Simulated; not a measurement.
Crystal: ZrSe3.

```
Zr Se
1.0
     5.41090    0.00000    0.00000
     0.00000    3.74880    0.00000
    -1.22942    0.00000    9.36363
Zr Se
2 6
Direct
  0.71500 0.75000 0.34400
  0.28500 0.25000 0.65600
  0.11200 0.75000 0.83100
  0.88800 0.25000 0.16900
  0.54400 0.75000 0.82600
  0.45600 0.25000 0.17400
  0.23800 0.75000 0.44600
  0.76200 0.25000 0.55400
```

| Property | Result |
| --- | --- |
| Program | unnamed code |
| Task | relaxation of cell and atoms |
| Functional | PBEsol |
| Dispersion | D4 |
| Potentials or basis | built-in PAW |
| Cutoff | 420 eV (not typed: the program's choice for these potentials) |
| k mesh | 5 × 7 × 3 |
| Occupations | fermi-dirac, width 0.05 eV |
| Spin | no spin polarisation |

At the start: volume 23.74 Å³/atom.

Question: How do energy, volume and symmetry change on relaxing?

Answer: It ends after 8 steps and the volume is 22.37 Å³/atom (-5.8 %); space group P2_1/m (No. 11, to 0.05 Å).

The path:
```
step  energy change (eV)  largest force (eV/Å)  volume (Å³)
   1              0.0000                0.2729       189.94
   2             -0.0796                0.1404       181.18
   3             -0.0866                0.0823       178.80
   4             -0.0877                0.0551       178.99
   5             -0.0883                0.0071       178.94
   6             -0.0883                0.0041       178.96
   7             -0.0883                0.0011       178.96
   8             -0.0870                0.0012       178.96
```

Final structure:
```yaml
crystal:
  lattice:
    - [5.26915, 0.00000, 0.00510]
    - [0.00000, 3.70035, 0.00000]
    - [-1.18838, 0.00000, 9.17742]
  atoms:
    - { symbol: Zr, position: [0.71374, 0.75000, 0.33825] }
    - { symbol: Zr, position: [0.28626, 0.25000, 0.66175] }
    - { symbol: Se, position: [0.10860, 0.75000, 0.84210] }
    - { symbol: Se, position: [0.89140, 0.25000, 0.15790] }
    - { symbol: Se, position: [0.55872, 0.75000, 0.82880] }
    - { symbol: Se, position: [0.44128, 0.25000, 0.17120] }
    - { symbol: Se, position: [0.23673, 0.75000, 0.44437] }
    - { symbol: Se, position: [0.76327, 0.25000, 0.55563] }
```

Caveat: the plane-wave basis is chosen anew once the cell has moved, so the energies of steps on either side of that aren't comparable; the PAW data sets come from PBE, with cores solved anew for the run's functional, which leaves a small shift of forces and pressure.

Time and hardware: the PBEsol+D4 cell relaxation behind this (8 atoms in its input) needed 62 s of wall time on 4 threads of Arm Neoverse V2, with a peak memory of 0.82 GiB. The command was `dft run input.yaml --threads 4 --pin off --max-ram 11264MiB --backend cpu --events-out ev --progress --plain --runs-dir out`. The host was shared with other jobs. The program was a development build.
